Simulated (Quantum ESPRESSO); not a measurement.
TaSeS:

```
Ta Se S
1.0
     3.43333    0.00000    0.00000
    -1.71666    2.97335    0.00000
     0.00000    0.00000    6.39995
Ta Se S
1 1 1
Direct
  0.00000 0.00000 0.01060
  0.66667 0.33333 0.74391
  0.33333 0.66667 0.24549
```

The cell comes from a database or a generator and needn't be the stable form of this composition.

Base run:

```yaml
Program: Quantum ESPRESSO 7.5
Functional: LDA
Potentials_or_basis: GBRV 1.5 LDA
Cutoff: 762 eV
Density_cutoff: 6095 eV
k_mesh: 9 × 9 × 4
Occupations: fermi-dirac, width 0.05 eV
Spin: no spin polarisation
```

Its results: band gap on the k mesh none (metal or under the smearing width); pressure -6.8 GPa; largest force 0.608 eV/Å.

Problem. The run is repeated on the same cell with these changes: functional from LDA to PBEsol; potentials or basis from GBRV 1.5 LDA to GBRV 1.5 PBEsol. What comes out?

Solution. Band gap on the k mesh none (metal or under the smearing width); pressure -4.4 GPa; largest force 0.421 eV/Å.

Caveats: spin-orbit coupling is left out, which moves the levels of the heavy elements (some runs); this functional lacks dispersion, which binds the layers, so the pressure and a relaxed spacing across them are unreliable (some runs).

Wall times with 3 atoms in the input: PBEsol single point, 34 s; LDA band structure, 93 s. They ran on 2 MPI ranks of Arm Neoverse V2. This isn't a like-for-like benchmark. The hosts were shared with other jobs.
